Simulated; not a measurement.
Crystal: ZrSnTe.

```xyz
6
Lattice="4.0971 0.0000 0.0000 0.0000 4.0971 0.0000 0.0000 0.0000 8.7858" Properties=species:S:1:pos:R:3 pbc="T T T"
Te    0.0000    2.0485    3.3438
Te    2.0485    0.0000    5.4421
Sn    2.0485    2.0485    0.0000
Sn    0.0000    0.0000    0.0000
Zr    0.0000    2.0485    6.4702
Zr    2.0485    0.0000    2.3156
```

The cell comes from a database or a generator and needn't be the stable form of this composition.

```yaml
Program: an electronic-structure code
Task: relaxation of cell and atoms
Functional: LDA
Potentials_or_basis: built-in PAW
Cutoff: "420 eV (not typed: the program's choice for these potentials)"
k_mesh: 7 × 7 × 3
Occupations: fermi-dirac, width 0.05 eV
Spin: no spin polarisation
```

At the start: volume 24.58 Å³/atom.

How do energy, volume and symmetry change on relaxing?

It ends after 5 steps and the volume is 23.12 Å³/atom (-5.9 %); space group P4/nmm (No. 129, to 0.05 Å).

Step by step:
```csv
step,energy change (eV),largest force (eV/Å),volume (Å³)
1,0.0000,0.0273,147.48
2,-0.1500,0.0375,139.88
3,-0.1526,0.0714,138.56
4,-0.1535,0.0059,138.75
5,-0.1515,0.0059,138.75
```

Final structure:
```xyz
6
Lattice="4.0123 0.0000 0.0000 0.0000 4.0123 0.0000 0.0000 0.0000 8.6188" Properties=species:S:1:pos:R:3 pbc="T T T"
Te    0.0000    2.0061    3.2885
Te    2.0061    0.0000    5.3303
Sn    2.0061    2.0061    0.0000
Sn    0.0000    0.0000    0.0000
Zr    0.0000    2.0061    6.3402
Zr    2.0061    0.0000    2.2786
```

Caveat: the plane-wave basis is chosen anew once the cell has moved, so the energies of steps on either side of that aren't comparable; the PAW data sets come from PBE, with cores solved anew for the run's functional, which leaves a small shift of forces and pressure.

A run of the LDA cell relaxation behind this (6 atoms in its input) took 43 s on 2 threads of Arm Neoverse V1, with a peak memory of 0.5 GiB. Launch command: `dft run input.yaml --threads 2 --pin off --max-ram 5632MiB --backend cpu --events-out ev --progress --plain --runs-dir out`. The host was shared, so the time is rough. The program was a development build.
